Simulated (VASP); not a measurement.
# WS₂: electron localisation function

WS₂, P6_3/mmc (no. 194), 6 atoms in the cell. PBE, electron localisation function; PAW potentials W_sv, S (PBE set).

## Input

INCAR:
```
SYSTEM = WS2
ALGO = Normal
EDIFF = 1E-7
ENCUT = 750
GGA = PE
ISMEAR = 0
LASPH = .TRUE.
LCHARG = .FALSE.
LELF = .TRUE.
LMAXMIX = 4
LREAL = .FALSE.
LWAVE = .FALSE.
NBANDS = 35
NELM = 120
NPAR = 1
PREC = Accurate
SIGMA = 0.02
```

KPOINTS:
```
Automatic mesh
0
Gamma
  14 14 3
  0 0 0
```

POSCAR:
```
WS2
1.0
    3.1800000000      0.0000000000      0.0000000000
   -1.5900000000      2.7539607840      0.0000000000
    0.0000000000      0.0000000000     12.5000000000
W S
2 4
Direct
    0.6666666667      0.3333333333      0.7500000000
    0.3333333333      0.6666666667      0.2500000000
    0.6666666667      0.3333333333      0.3750000000
    0.3333333333      0.6666666667      0.8750000000
    0.6666666667      0.3333333333      0.1250000000
    0.3333333333      0.6666666667      0.6250000000
```

Commands:
```
cat potpaw_PBE.64/W_sv/POTCAR potpaw_PBE.64/S/POTCAR > POTCAR
mpirun -np 4 vasp_std > vasp.out
```

## Result

- Largest ELF farther than 0.7 Å from a nucleus: 0.949

ELF midway between the nearest atoms of each pair of elements:

| Atoms | Distance (Å) | ELF |
|---|---|---|
| W-S | 2.411 | 0.504 |

ELF along the shortest bond, outside the cores:

| Distance from the first atom (Å) | ELF |
|---|---|
| 0.72 | 0.476 |
| 0.84 | 0.415 |
| 0.96 | 0.369 |
| 1.08 | 0.379 |
| 1.21 | 0.504 |
| 1.33 | 0.689 |
| 1.45 | 0.804 |
| 1.57 | 0.844 |
| 1.69 | 0.836 |

VASP 6.6.1 took 92 s on 4 cores (Intel Xeon Platinum 8488C (Sapphire Rapids)), a shared host.
